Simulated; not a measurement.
Crystal: WO3.

```
W O
1.0
     5.30310    0.00000    0.00000
     0.00000    5.30310    0.00000
     0.00000    0.00000    3.93480
W O
2 6
Direct
  0.00000 0.50000 0.06640
  0.50000 0.00000 0.93360
  0.00000 0.50000 0.50600
  0.50000 0.00000 0.49400
  0.25000 0.25000 0.00000
  0.75000 0.25000 0.00000
  0.75000 0.75000 0.00000
  0.25000 0.75000 0.00000
```

```yaml
Program: an electronic-structure code
Task: relaxation of cell and atoms
Functional: PBEsol
Potentials_or_basis: built-in PAW
Cutoff: "420 eV (not typed: the program's choice for these potentials)"
k_mesh: 5 × 5 × 7
Occupations: fermi-dirac, width 0.05 eV
Spin: no spin polarisation
```

At the start: volume 13.83 Å³/atom.

Task: How do energy, volume and symmetry change on relaxing?

Result: It ends after 7 steps and the volume is 13.88 Å³/atom (+0.4 %); space group P4/nmm (No. 129, to 0.05 Å).

The path:
```tsv
step	energy change (eV)	largest force (eV/Å)	volume (Å³)
1	0.0000	0.8913	110.66
2	-0.0150	0.2327	111.51
3	-0.0172	0.1232	111.35
4	-0.0197	0.0159	111.11
5	-0.0202	0.0168	111.07
6	-0.0203	0.0004	111.07
7	-0.0220	0.0005	111.07
```

Final structure:
```cif
data_structure
_symmetry_space_group_name_H-M 'P 1'
_symmetry_Int_Tables_number 1
_cell_length_a 5.3145
_cell_length_b 5.3145
_cell_length_c 3.9325
_cell_angle_alpha 90.000
_cell_angle_beta 90.000
_cell_angle_gamma 90.000
_cell_volume 111.07
loop_
_atom_site_label
_atom_site_type_symbol
_atom_site_fract_x
_atom_site_fract_y
_atom_site_fract_z
_atom_site_occupancy
W1 W 0.00000 0.50000 0.06440 1
W2 W 0.50000 0.00000 0.93560 1
O1 O 0.00000 0.50000 0.51062 1
O2 O 0.50000 0.00000 0.48938 1
O3 O 0.25000 0.25000 0.00000 1
O4 O 0.75000 0.25000 0.00000 1
O5 O 0.75000 0.75000 0.00000 1
O6 O 0.25000 0.75000 0.00000 1
```

Caveat: the plane-wave basis is chosen anew once the cell has moved, so the energies of steps on either side of that aren't comparable; the pressure holds a Pulay correction of +0.7 GPa for the finite cutoff; the PAW data sets come from PBE, with cores solved anew for the run's functional, which leaves a small shift of forces and pressure.

Timing: a run of the PBEsol cell relaxation behind this (8 atoms in its input) needed 12 s of wall time on 4 threads of Arm Neoverse V2, with a peak memory of 0.46 GiB. Launch command: `dft run input.yaml --threads 4 --pin off --max-ram 11264MiB --backend cpu --events-out ev --progress --plain --runs-dir out`. The host was shared, and the program was a development build.
